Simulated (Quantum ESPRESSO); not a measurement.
## ZrPbO3 under changes of volume

One of the cells (14.912 Å³/atom); the others are scaled copies at fixed shape and fractional positions:

```
CELL_PARAMETERS angstrom
4.20893 0.00000 0.00000
0.00000 4.20893 0.00000
0.00000 0.00000 4.20893
ATOMIC_POSITIONS crystal
Pb 0.50000 0.50000 0.50000
Zr 0.00000 0.00000 0.00000
O 0.00000 0.50000 0.00000
O 0.00000 0.00000 0.50000
O 0.50000 0.00000 0.00000
```

The cell is a database's computed one.

```yaml
Program: Quantum ESPRESSO 7.5
Functional: LDA
Potentials_or_basis: GBRV 1.5 LDA
Cutoff: 612 eV
Density_cutoff: 4898 eV
k_mesh: 6 × 6 × 6
Occupations: fermi-dirac, width 0.05 eV
Spin: no spin polarisation
```

```csv
volume (Å³/atom),energy over the lowest point (meV/atom),pressure (GPa),gap on the mesh (eV)
14.018,0.00,-1.8,2.35
14.316,6.46,-5.3,2.29
14.614,19.04,-8.4,2.23
14.912,37.08,-11.2,2.17
15.211,59.98,-13.7,2.11
15.509,87.23,-15.8,2.06
15.807,?,?,?
```

**Question.** What does the run at 15.807 Å³/atom give?

**Answer.** Energy over the lowest point 118.28 meV/atom; pressure -17.8 GPa; gap on the mesh 2.00 eV.

Worked out: A Birch-Murnaghan fit of order 3 (a polynomial in V^(-2/3)) to the other rows has its minimum at 13.88 Å³/atom, just outside them, with B0 = V·E''(V) = 180 GPa and B' = 4.3. It gives 118.30 meV/atom at 15.807 Å³/atom, against the run's 118.28, and -dE/dV = -17.7 GPa, against -17.8. A straight line through the other rows of the gap, of slope -2.9 eV per unit of ln V, extrapolates to 2.00 eV, against the run's 2.00.

Energies are extrapolated to zero smearing.

Caveats: spin-orbit coupling is left out, which as a rule narrows the gap of such compounds by several tenths of an eV.

A mesh can miss the band edges.

Run times: 7 timed runs behind this (LDA single point; inputs of 5 atoms) took 19 to 22 s of wall time each (median 19 s), on 2 MPI ranks of Arm Neoverse V2. Launch command: `OMP_NUM_THREADS=1 mpirun -n 2 pw.x -nk 2 -in pw.in > pw.out`. The hosts were shared with other jobs, which can slow a run.
